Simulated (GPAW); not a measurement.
GaAs in GPAW: convergence with basis set

Crystal: GaAs.

```
As Ga
1.0
     3.99359    0.00000    0.00000
    -1.99680    3.45855    0.00000
     0.00000    0.00000    6.58611
As Ga
2 2
Direct
  0.66667 0.33333 0.87402
  0.33333 0.66667 0.37402
  0.66667 0.33333 0.49998
  0.33333 0.66667 0.99998
```

Measurements of this composition are mostly on another form, of space group No. 216.

- Program: GPAW 26.7.0
- Task: convergence study
- Functional: PBE
- Potentials or basis: GPAW PAW data sets (gpaw-data 1.2.1)
- Basis: lcao:sz(dzp)
- Grid spacing: 0.16 Å
- k mesh: 6 × 6 × 3
- Occupations: fermi-dirac, width 0.05 eV
- Spin: no spin polarisation

These are the settings of the first run; the series varies basis set, with any setting tied to it.

Hardware: 1 thread of Arm Neoverse V2, on a shared host.

**Question.** The values tried are lcao:sz(dzp), lcao:szp(dzp), lcao:dz(dzp), lcao:dzp, fd, pw, loosest first. From which on does the gap on the mesh stay within 0.01 eV of the tightest run that finished?

**Answer.** From fd on.

```
    basis set  energy less the tightest run, at zero smearing (meV/atom)  largest force (eV/Å)  gap on the mesh (eV)  SCF cycles  CPU time (s)  peak memory (GiB)
 lcao:sz(dzp)                                                     355.29                 0.055                 0.438           8            19               0.21
lcao:szp(dzp)                                                     269.02                 0.045                 0.483           8            71               0.24
 lcao:dz(dzp)                                                     182.58                 0.054                 0.481           8            26               0.21
     lcao:dzp                                                     116.58                 0.035                 0.512           8            85               0.24
           fd                                                       2.65                 0.029                 0.535          11            45                0.3
           pw                                                       0.00                 0.024                 0.534          10            15               0.18
```

Against the tightest run, the largest force stays within 0.005 eV/Å from fd on. Not settled before the last step: the energy (to 1 meV/atom). The tightest run that finished is the yardstick and may itself not be fully converged.
